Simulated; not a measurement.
**GaP (F-43m): Ge in place of Ga**

Aim: put Ge in place of Ga into a supercell of GaP (F-43m) with 32 atoms, relax the atoms and find what it costs and how the neighbours respond, in several charge states.

Program: an electronic-structure code. Level of theory: DFT PBEsol, scalar-relativistic, plane waves, PAW. These are calculated values, not measurements.

3 further runs of the same task are left out: 3 set aside as unsound or not needed. Runs told in other sessions of the task aren't counted.

### Step 1. The starting structure

The cell holds 32 atoms (Ga15GeP16): a = 9.420 Å, b = 9.420 Å, c = 9.420 Å, α = 109.47°, β = 109.47°, γ = 109.47°.

The coordinates of this cell stand in the input of its own run.

The host was relaxed before at PBEsol: a = 5.438 Å, b = 5.438 Å, c = 5.438 Å, α = 90.00°, β = 90.00°, γ = 90.00° (conventional cell), 20.106 Å³/atom.

Places, in fractions of the supercell: Ge in place of Ga at (0.250, 0.250, 0.500). The start keeps the symmetry of the ideal site.

Earlier runs gave the host's free energy in this supercell, -71744.884 eV, the gap of its unit cell over the zone, 1.45 eV, and ε0 = 12.62.

### Step 2. Charge 0, atoms relaxed

input.yaml reads:

```yaml
crystal:
  lattice:
    - [-5.4384489115, 5.4384489115, -5.4384489115]
    - [-5.4384489115, -5.4384489115, 5.4384489115]
    - [5.4384489115, 5.4384489115, 5.4384489115]
  atoms:
    - { symbol: Ge, position: [0.25, 0.25, 0.5], spin: 0.2 }
    - { symbol: Ga, position: [0.0, 0.5, 0.5] }
    - { symbol: Ga, position: [0.0, 0.25, 0.75] }
    - { symbol: Ga, position: [0.75, 0.75, 0.5] }
    - { symbol: Ga, position: [0.75, 0.5, 0.75] }
    - { symbol: Ga, position: [0.75, 0.25, 0.0] }
    - { symbol: Ga, position: [0.5, 0.0, 0.5] }
    - { symbol: Ga, position: [0.5, 0.75, 0.75] }
    - { symbol: Ga, position: [0.5, 0.5, 0.0] }
    - { symbol: Ga, position: [0.5, 0.25, 0.25] }
    - { symbol: Ga, position: [0.25, 0.0, 0.75] }
    - { symbol: Ga, position: [0.25, 0.75, 0.0] }
    - { symbol: Ga, position: [0.25, 0.5, 0.25] }
    - { symbol: Ga, position: [0.0, 0.0, 0.0] }
    - { symbol: Ga, position: [0.0, 0.75, 0.25] }
    - { symbol: Ga, position: [0.75, 0.0, 0.25] }
    - { symbol: P, position: [0.0, 0.0, 0.25], spin: 0.2 }
    - { symbol: P, position: [0.75, 0.25, 0.25] }
    - { symbol: P, position: [0.75, 0.0, 0.5] }
    - { symbol: P, position: [0.5, 0.5, 0.25] }
    - { symbol: P, position: [0.5, 0.25, 0.5], spin: 0.2 }
    - { symbol: P, position: [0.5, 0.0, 0.75] }
    - { symbol: P, position: [0.25, 0.75, 0.25] }
    - { symbol: P, position: [0.25, 0.5, 0.5], spin: 0.2 }
    - { symbol: P, position: [0.25, 0.25, 0.75], spin: 0.2 }
    - { symbol: P, position: [0.25, 0.0, 0.0] }
    - { symbol: P, position: [0.0, 0.75, 0.5] }
    - { symbol: P, position: [0.0, 0.5, 0.75] }
    - { symbol: P, position: [0.0, 0.25, 0.0] }
    - { symbol: P, position: [0.75, 0.75, 0.75] }
    - { symbol: P, position: [0.75, 0.5, 0.0] }
    - { symbol: P, position: [0.5, 0.75, 0.0] }
  host:
    lattice:
      - [0.0, 2.7192244558, 2.7192244558]
      - [2.7192244558, 0.0, 2.7192244558]
      - [2.7192244558, 2.7192244558, 0.0]
    atoms:
      - { symbol: Ga, position: [0.0, 0.0, 0.0] }
      - { symbol: P, position: [0.25, 0.25, 0.25] }
basis:
  ecutwfc: 420
  xc_grid: 2
kpoints:
  mp_grid: { grid: [2, 2, 2], shift: [0.5, 0.5, 0.5] }
hamiltonian:
  xc: pbesol
scf:
  occupations: { method: gaussian, width: 0.02 }
  lower_state_search: "off"
output:
  forces: true
  stress: false
  eigenvalues: true
  populations: true
  charged_corrections:
    defect_position: [0.25, 0.25, 0.5]
    epsilon: [[12.621, 0.0, 0.0], [0.0, 12.621, 0.0], [0.0, 0.0, 12.621]]
magnetization:
  spin_polarized: true
relax:
  adjacent_minimum: "off"
  f_tol: 0.03
  max_steps: 40
```

Run with:

```sh
dft run input.yaml --threads 8 --pin off --max-ram 16384MiB --backend cpu --events-out ev --progress --plain --runs-dir out
```

Log, cut to the lines that bear on the results:

```text
Warning: RAYON_NUM_THREADS=8 ignored (pool sized by the plan → 8); use --threads N
[...]
Pseudopotentials: kind: paw
Pseudopotential: Ge, paw, valence charge 14, recommended cutoff 420 eV (normal), Ge.paw
Pseudopotential: Ga, paw, valence charge 13, recommended cutoff 420 eV (normal), Ga.paw
Pseudopotential: P, paw, valence charge 5, recommended cutoff 420 eV (normal), P.paw
Functional definition: PBEsol
[...]
Crystal: 32 atoms, lattice volume = 643.406 Å³
Basis set: ecut = 420 eV, 12623 PW (Γ), exchange–correlation on 128×128×128 points (8 copies of the dense FFT grid, shifted against one another)
Bands: 177, of which v1, the nominal top of the filled ones, is band 145 counted from 1 (144 counted from 0)
Symmetry: 24 space group operations
Space group: I-43m (ITA 217), of the structure as read, at distance tolerance 8.6e-5 Å
Magnetic group: BNS 217.78 (UNI 1580), of the structure as read, at distance tolerance 8.6e-5 Å
k-points: 2 of 8 (time reversal used)
[...]
Starting moments: Σ|m| = 1 μB on 5 of 32 sites
[...]
SCF iter   1: F=—  HF=-72257.503397 eV  |F-HF|=—  |Δ(HF+E_count)|=         —  Δρ=2.27e-2 (↑2.18e-2 ↓2.27e-2)  dr2=1.37e1  dr2_m=9.57e-2  M=0.846 μB ∫|m|=0.855 μB  β_m=0.30  ethr=3.10e-3  ⟨swp⟩=8.0  Hψ=3248  notcnv=0  defer=7
[...]
spin=Collinear: Resta preconditioning applied to the charge; magnetization (m = ρ↑ − ρ↓) channel mixes plain (no charge-response kernel on spin).
[...]
spin-set hold released at iteration 7 (site moments contracting): the magnetisation degrees of freedom join the quasi-Newton model from the next iteration; the mixer history was flushed
[...]
relax step   1: F+E_penalty+E_count = -72253.56087822 eV  Δ(F+E_penalty+E_count) = +0.000e0 eV  max|allowed force component| = 1.350e-1 eV/Å  Δτ_max = 0.0000 Å  (12 SCF iters, dr2 threshold 2.25e-5 eV, accepted)
[...]
relax step   2: F+E_penalty+E_count = -72253.58080928 eV  Δ(F+E_penalty+E_count) = -1.993e-2 eV  max|allowed force component| = 4.643e-2 eV/Å  Δτ_max = 0.0140 Å  (6 SCF iters, dr2 threshold 1.14e-6 eV, accepted)
[...]
relax step   3: F+E_penalty+E_count = -72253.58274748 eV  Δ(F+E_penalty+E_count) = -1.938e-3 eV  max|allowed force component| = 2.245e-3 eV/Å  Δτ_max = 0.0054 Å  (6 SCF iters, accepted)
SCF converged after 6 iterations
Magnetization: 0.9674 μB (144.9837 up, 144.0163 down)
Absolute magnetization: 0.9786 μB (∫|ρ↑−ρ↓|, with the PAW one-centre terms)
Spin contamination: 0.0003 ħ² per cell (⟨S²⟩ above its minimum at these occupations)
[...]
Free energy (F): -72253.582747 eV
[...]
E sigma→0 (E₀):  -72253.582194 eV
Entropy (-TS):   -0.001107 eV (-0.035 meV/atom)
Fermi energy:    8.497384 eV
[...]
--- Forces (eV/Å), atoms counted from 1 ---
  atom   1  Ge    -0.00000000     0.00000000     0.00000000
  atom   2  Ga     0.00016997     0.00102531    -0.00102531
  atom   3  Ga    -0.00102531    -0.00016997    -0.00102531
  atom   4  Ga    -0.00000000    -0.00000000     0.00000000
  atom   5  Ga     0.00102531    -0.00102531     0.00016997
  atom   6  Ga    -0.00000000    -0.00000000    -0.00000000
  atom   7  Ga     0.00016997    -0.00102531     0.00102531
  atom   8  Ga     0.00102531     0.00016997    -0.00102531
[...]
```

### Step 3. More of the same log: Ge_Ga, charge +0, atoms relaxed at the host's cell

The log, continued, cut to the lines that bear on the results:

```text
  atom  10  Ga     0.00102531    -0.00016997     0.00102531
  atom  11  Ga    -0.00102531    -0.00102531    -0.00016997
  atom  12  Ga    -0.00000000     0.00000000     0.00000000
  atom  13  Ga     0.00102531     0.00102531    -0.00016997
  atom  14  Ga    -0.00016997     0.00102531     0.00102531
  atom  15  Ga    -0.00102531     0.00016997     0.00102531
  atom  16  Ga    -0.00102531     0.00102531     0.00016997
  atom  17  P      0.00007901    -0.00007901    -0.00007901
[...]
--- Band table (eV) ---
[...]
--- Relaxed structure (3 steps of the walk, 3 accepted, 0 SCFs on fresh bases) ---
  F+E_penalty+E_count = -72253.58274748 eV   max|allowed force component| = 2.245e-3 eV/Å
  atoms:
    - { symbol: Ge, position: [0.25, 0.25, 0.5] }
    - { symbol: Ga, position: [-0.0020906428813769174, 0.4991014707402313, 0.5] }
[...]
     4     Ga     12.9936     0.0278
     5     Ga     12.9935     0.0386
     6     Ga     12.9936     0.0278
     7     Ga     12.9936     0.0278
     8     Ga     12.9936     0.0278
     9     Ga     12.9936     0.0278
    10     Ga     12.9936     0.0278
    11     Ga     12.9935     0.0386
    12     Ga     12.9936     0.0278
    13     Ga     12.9936     0.0278
    14     Ga     12.9936     0.0278
    15     Ga     12.9936     0.0278
    16      P      4.9593     0.0482
    17      P      4.9665     0.0116
    18      P      4.9665     0.0116
    19      P      4.9665     0.0116
    20      P      4.9593     0.0482
    21      P      4.9665     0.0116
    22      P      4.9665     0.0116
    23      P      4.9593     0.0482
    24      P      4.9593     0.0482
    25      P      4.9665     0.0116
    26      P      4.9665     0.0116
    27      P      4.9665     0.0116
    28      P      4.9665     0.0116
    29      P      4.9665     0.0116
    30      P      4.9665     0.0116
    31      P      4.9665     0.0116
  spilling = 0.003028 (of n_electrons = 289.000000)
```

It took 32 s on 8 threads of AMD EPYC 7B13 (Zen 3), shared host; peak memory 2.5 GiB.

Relaxation path:

```csv
step,energy from step 1 (eV/cell),largest force component (eV/Å)
1,0.0000,0.1350
2,-0.0199,0.0464
3,-0.0219,0.0022
```

Step 1 is the start.

The largest move, 0.02 Å, is shared by several atoms, P21 among them.

It ends with free energy -72253.583 eV, gap on the mesh 0.05 eV, cell moment 0.97 μB.

### Step 4. Charge +1, atoms relaxed

input.yaml reads:

```yaml
crystal:
  lattice:
    - [-5.4384489115, 5.4384489115, -5.4384489115]
    - [-5.4384489115, -5.4384489115, 5.4384489115]
    - [5.4384489115, 5.4384489115, 5.4384489115]
  atoms:
    - { symbol: Ge, position: [0.25, 0.25, 0.5] }
    - { symbol: Ga, position: [-0.0020906429, 0.4991014707, 0.5] }
    - { symbol: Ga, position: [-0.0020906429, 0.25, 0.7491014707] }
    - { symbol: Ga, position: [0.75, 0.75, 0.5] }
    - { symbol: Ga, position: [0.7511921136, 0.5020906429, 0.7520906429] }
    - { symbol: Ga, position: [0.75, 0.25, 0.0] }
    - { symbol: Ga, position: [0.4991014707, -0.0020906429, 0.5] }
    - { symbol: Ga, position: [0.5020906429, 0.7511921136, 0.7520906429] }
    - { symbol: Ga, position: [0.5020906429, 0.5020906429, 0.0011921136] }
    - { symbol: Ga, position: [0.4991014707, 0.25, 0.2479093571] }
    - { symbol: Ga, position: [0.25, -0.0020906429, 0.7491014707] }
    - { symbol: Ga, position: [0.25, 0.75, 0.0] }
    - { symbol: Ga, position: [0.25, 0.4991014707, 0.2479093571] }
    - { symbol: Ga, position: [0.0008985293, 0.0008985293, -0.0011921136] }
    - { symbol: Ga, position: [0.0008985293, 0.7488078864, 0.2508985293] }
    - { symbol: Ga, position: [0.7488078864, 0.0008985293, 0.2508985293] }
    - { symbol: P, position: [-0.0020559314, -0.0020559314, 0.2479440686] }
    - { symbol: P, position: [0.7495587658, 0.25, 0.2498219577] }
    - { symbol: P, position: [0.7495587658, -0.0001780423, 0.5] }
    - { symbol: P, position: [0.5001780423, 0.5001780423, 0.2497368081] }
    - { symbol: P, position: [0.5020559314, 0.25, 0.5] }
    - { symbol: P, position: [0.5001780423, -0.0002631919, 0.7501780423] }
    - { symbol: P, position: [0.25, 0.7495587658, 0.2498219577] }
    - { symbol: P, position: [0.25, 0.5020559314, 0.5] }
    - { symbol: P, position: [0.25, 0.25, 0.7520559314] }
    - { symbol: P, position: [0.25, -0.0001780423, -0.0004412342] }
    - { symbol: P, position: [-0.0001780423, 0.7495587658, 0.5] }
    - { symbol: P, position: [-0.0002631919, 0.5001780423, 0.7501780423] }
    - { symbol: P, position: [-0.0001780423, 0.25, -0.0004412342] }
    - { symbol: P, position: [0.7504412342, 0.7504412342, 0.7502631919] }
    - { symbol: P, position: [0.7504412342, 0.5002631919, 0.0004412342] }
    - { symbol: P, position: [0.5002631919, 0.7504412342, 0.0004412342] }
  host:
    lattice:
      - [0.0, 2.7192244558, 2.7192244558]
      - [2.7192244558, 0.0, 2.7192244558]
      - [2.7192244558, 2.7192244558, 0.0]
    atoms:
      - { symbol: Ga, position: [0.0, 0.0, 0.0] }
      - { symbol: P, position: [0.25, 0.25, 0.25] }
total_charge: 1
basis:
  ecutwfc: 420
  xc_grid: 2
kpoints:
  mp_grid: { grid: [2, 2, 2], shift: [0.5, 0.5, 0.5] }
hamiltonian:
  xc: pbesol
scf:
  occupations: { method: gaussian, width: 0.02 }
output:
  forces: true
  stress: false
  eigenvalues: true
  charged_corrections:
    defect_position: [0.25, 0.25, 0.5]
    epsilon: [[12.621, 0.0, 0.0], [0.0, 12.621, 0.0], [0.0, 0.0, 12.621]]
  write_density: true
  write_potential: true
  elf: true
  volumetric_format: npy
relax:
  adjacent_minimum: "off"
  f_tol: 0.03
  max_steps: 40
```

Run with:

```sh
dft run input.yaml --threads 8 --pin off --max-ram 16384MiB --backend cpu --events-out ev --progress --plain --runs-dir out
```

Log, cut to the lines that bear on the results:

```text
Warning: RAYON_NUM_THREADS=8 ignored (pool sized by the plan → 8); use --threads N
[...]
[... 5 set-up lines as earlier in the session ...]
[...]
Crystal: 32 atoms, lattice volume = 643.406 Å³
Basis set: ecut = 420 eV, 12623 PW (Γ), exchange–correlation on 128×128×128 points (8 copies of the dense FFT grid, shifted against one another)
Bands: 176, of which v1, the nominal top of the filled ones, is band 144 counted from 1 (143 counted from 0)
[... 2 set-up lines as earlier in the session ...]
k-points: 2 of 8 (time reversal used)
[...]
relax step   2: F+E_penalty+E_count = -72262.08497232 eV  Δ(F+E_penalty+E_count) = -1.715e-2 eV  max|allowed force component| = 4.766e-2 eV/Å  Δτ_max = 0.0181 Å  (5 SCF iters, dr2 threshold 1.82e-6 eV, accepted)
[...]
relax step   3: F+E_penalty+E_count = -72262.08680342 eV  Δ(F+E_penalty+E_count) = -1.831e-3 eV  max|allowed force component| = 4.507e-3 eV/Å  Δτ_max = 0.0062 Å  (6 SCF iters, accepted)
SCF converged after 6 iterations
Free energy (F): -72262.086803 eV
[...]
E sigma→0 (E₀):  -72262.086803 eV
Fermi energy:    7.502925 eV
[...]
--- Forces (eV/Å), atoms counted from 1 ---
  atom   1  Ge     0.00000000     0.00000000     0.00000000
  atom   2  Ga    -0.00118305    -0.00004571     0.00004571
  atom   3  Ga     0.00004571     0.00118305     0.00004571
  atom   4  Ga    -0.00000000    -0.00000000     0.00000000
  atom   5  Ga    -0.00004571     0.00004571    -0.00118305
  atom   6  Ga    -0.00000000    -0.00000000     0.00000000
  atom   7  Ga    -0.00118305     0.00004571    -0.00004571
  atom   8  Ga    -0.00004571    -0.00118305     0.00004571
[...]
```

### Step 5. More of the same log: Ge_Ga, charge +1, atoms relaxed at the host's cell

Output, continued, cut to the lines that bear on the results:

```text
  atom  18  P     -0.00053870    -0.00450731    -0.00053870
  atom  19  P      0.00450731     0.00053870    -0.00053870
  atom  20  P     -0.00450731     0.00053870     0.00053870
  atom  21  P     -0.00074048     0.00074048    -0.00074048
  atom  22  P     -0.00053870     0.00450731     0.00053870
  atom  23  P     -0.00053870    -0.00053870    -0.00450731
  atom  24  P     -0.00074048    -0.00074048     0.00074048
  atom  25  P      0.00074048     0.00074048     0.00074048
[...]
--- Charged-cell corrections in eV (Makov–Payne, q = +1.000 e, ε = 12.621) ---
  F (periodic)     = -72262.086803  (uncorrected; the corrections below are reported, never added to it)
[...]
  F Makov-Payne    = -72261.895936  (F + E_corr1; no measured alignment; for a localised charge, not one spread in a band: unchecked)
[...]
    - { symbol: P, position: [0.49946759561138476, 0.25, 0.5] }
    - { symbol: P, position: [0.500063398555717, -0.0009722298758097492, 0.7500633985557171] }
    - { symbol: P, position: [0.24999999999999994, 0.7489643715684728, 0.24993660144428276] }
    - { symbol: P, position: [0.25, 0.49946759561138476, 0.5] }
    - { symbol: P, position: [0.25, 0.25, 0.7494675956113848] }
    - { symbol: P, position: [0.25, -6.339855571724229e-5, -0.0010356284315270053] }
    - { symbol: P, position: [-6.339855571724229e-5, 0.748964371568473, 0.49999999999999994] }
    - { symbol: P, position: [-0.0009722298758097492, 0.500063398555717, 0.7500633985557171] }
    - { symbol: P, position: [-6.339855571724229e-5, 0.25, -0.0010356284315270053] }
    - { symbol: P, position: [0.751035628431527, 0.751035628431527, 0.7509722298758099] }
    - { symbol: P, position: [0.751035628431527, 0.5009722298758098, 0.0010356284315270053] }
    - { symbol: P, position: [0.5009722298758098, 0.751035628431527, 0.0010356284315270053] }
```

Wall time 19 s (8 threads of AMD EPYC 7B13 (Zen 3), shared host); peak memory 1.6 GiB.

Step by step:

```csv
step,energy from step 1 (eV/cell),largest force component (eV/Å)
1,0.0000,0.1706
2,-0.0171,0.0477
3,-0.0190,0.0045
```

Step 1 is the start.

The largest move, 0.02 Å, is shared by several atoms, P25 among them.

Result: free energy -72262.087 eV, gap on the mesh 2.06 eV.

Density in a lattice plane of the grid's cell (edges 9.42 and 9.42 Å, at 0.250 of the third edge), which holds Ge and Ga and P.

Ten even steps from '0' (0.00 e/Å³) to '9' (56.69 e/Å³):
```
000000000000000000100000
000000000000000000000000
000000000000000000000000
100000000000000000000000
910000000000000000000002
100000000000000000000001
000000000000000000000000
000000000000000000000000
000000100000000000000000
000001910000000000000000
000000100000000000000000
000000000000000000000000
000000000000000000000000
000000000000100000000000
000000000001910000000000
000000000001100000000000
000000000000000000000000
000000000000000000000000
000000000000000000100000
000000000000000001910000
```
Columns run along the first of these edges and rows up along the second, over one cell in 24 and 20 even steps from the bottom left corner. Atoms in the plane (fractional): Ge at (0.25, 0.50), Ga at (1.00, 0.75), Ga at (0.75, 0.00), Ga at (0.50, 0.25), P at (0.75, 0.25), P at (0.50, 0.50), P at (0.25, 0.75), P at (1.00, 1.00).

ELF in the same plane.

Ten even steps from ' ' (0.01) to '@' (0.92):
```
==%%%%==                    ..::::    ::==@@@@--
@@%%**::....--====--..      ..::::::::::==##%%@@
==--::--++****##%%##--      ....::::....::==****
    ::++@@##..--%%##--                    ::::::
++  ::%%@@::    ##**::                  ..::::  
  ::==@@@@----####==        ..          ..::::  
::::++##%%@@@@%%**::..::--++++==..      ..::::::
....::==**##**======++**##%%%%**::      ..::::::
      --==--....--**%%##::--%%**::              
    ..----  --  ==%%@@..    ##++..              
    ..----..  --++%%%%--==%%##--        ..      
    ..----------++**%%@@@@%%++::..::--++++==..  
    ..::::::::....==****==--::--++######%%**--  
                  ::::::    ::++@@##..--%%##--  
                ..::::  ++  ::%%@@..    ##**::  
                ..::::    ::==@@%%--==%%%%==    
--==++==..      ..::::::::::==##%%@@@@%%**::..::
####%%**--      ..::::::....::==****==--::--++##
::--%%##--                    ::::::    ::++@@##
    ##**::                  ..::::  ++  ::%%@@::
```
Columns run along the first of these edges and rows up along the second, over one cell in 24 and 20 even steps from the bottom left corner. Atoms in the plane (fractional): Ge at (0.25, 0.50), Ga at (1.00, 0.75), Ga at (0.75, 0.00), Ga at (0.50, 0.25), P at (0.75, 0.25), P at (0.50, 0.50), P at (0.25, 0.75), P at (1.00, 1.00).

Both are smooth fields of the valence electrons: close to the nuclei they are not physical.

Maxima of ELF outside the ion cores: 0.92 on the P–Ga line, 0.8 Å from P; 0.89 on the P–Ge line, 1.0 Å from P.

### Step 6. The neighbours

| state | neighbours of the first change (round the atom where it ends) | largest move from the ideal sites (Å) | cell moment (μB) | gap on the mesh (eV) |
| --- | --- | --- | --- | --- |
| ideal sites | 4 P at 2.35 Å |  | 0.00 |  |
| charge 0 | 4 P at 2.37 Å | 0.02 | 0.97 | 0.05 |
| charge +1 | 4 P at 2.35 Å | 0.03 | 0.00 | 2.06 |

### Step 7. Charge states against the Fermi level

dft place-levels adds the point-charge and alignment terms and sets the Fermi level at the host's valence top:

```csv
charge,point-charge term (eV),alignment (eV),energy over the neutral state (eV)
+1,0.19,0.05,-1.19
0,0.00,0.00,0.00
```

```csv
Fermi level (eV),lowest charge
0.00,+1
0.18,+1
0.36,+1
0.54,+1
0.73,+1
0.91,+1
1.09,+1
1.27,0
1.45,0
```

### Step 8. Results

| quantity | value |
| --- | --- |
| formation energy, neutral | 1.60 eV |
| largest move, neutral | 0.02 Å |
| host gap | 1.45 eV |
| transition levels over the valence top | (+1/0) 1.19 eV |

What this shows: With atoms taken from and given to the elements' standard states, the neutral defect costs 1.60 eV; that is one limit of the chemical potentials, and it holds no correction for gases. In the neutral cell the 4 nearest neighbours move out by 0.02 Å on average. With charge the mean shift is -0.00 Å at +1. Of the charges run, across the gap the lowest goes +1 → 0. The program doubts the potential alignment. The levels are placed in the host's semilocal Kohn-Sham gap. A cell of 32 atoms is small: the defect feels its images, and no test of size was made.

A log calls its force constants unconverged on the k mesh, so modes and the static dielectric constant formed from them are rough.
